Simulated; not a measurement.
# What internal relaxation does to the elastic constants of HfS

These are results of DFT PBEsol, scalar-relativistic, plane waves, PAW, not measurements. Plane waves to 420 eV; Γ-centred k mesh 12×12×12; Fermi-Dirac smearing of 0.15 eV. No spin polarisation.

Equilibrium structure at this level:
```xyz
2
Lattice="3.3586 0.0000 0.0000 -1.6793 2.9086 0.0000 0.0000 0.0000 3.4074" Properties=species:S:1:pos:R:3 pbc="T T T"
Hf    0.0000    0.0000    0.0000
S     1.6793    0.9695    1.7037
```

In a metal, frequencies and elastic constants depend on the k mesh and the smearing, soft modes and shear constants most. Spin–orbit coupling is left out, which matters for heavy elements. A semilocal functional can close a gap that the real compound has.

Clamped-ion constants (GPa, Voigt order; atoms follow the strain homogeneously):
```
268.3  84.5 119.4   0.0   0.0   0.0
 84.5 268.3 119.4   0.0   0.0   0.0
119.4 119.4 304.3   0.0   0.0   0.0
  0.0   0.0   0.0 155.1   0.0   0.0
  0.0   0.0   0.0   0.0 155.1   0.0
  0.0   0.0   0.0   0.0   0.0  91.9
```

What are the constants once the atoms relax in each strained cell?

## Answers

C11 = 254.2, C12 = 98.7, C13 = 119.4, C22 = 254.2, C23 = 119.4, C33 = 304.3, C44 = 155.1, C55 = 155.1, C66 = 77.7 GPa; the others vanish.
The Voigt shear modulus goes from 114.9 to 109.3 GPa and the Voigt bulk modulus doesn't change. Relaxation subtracts ΛᵀK⁻¹Λ/V, with Λ the forces that a strain puts on the atoms and K the zone-centre force constants. At a stable cell this can only lower the diagonal constants, and it acts only for strains that share their symmetry with an optical mode; elsewhere, and where the coupling is weak, the constants hardly move.

Run time: one of the runs behind this, the PBEsol elastic-constant run (2 atoms in its input), took 3.8 min on one thread of Intel Xeon Platinum 8259CL (Skylake/Cascade Lake), with a peak memory of 0.69 GiB. Command: `dft run input.yaml --threads 1 --pin off --max-ram 3072MiB --backend cpu --events-out ev --progress --plain --runs-dir out`. The host was shared, and the program was a development build.
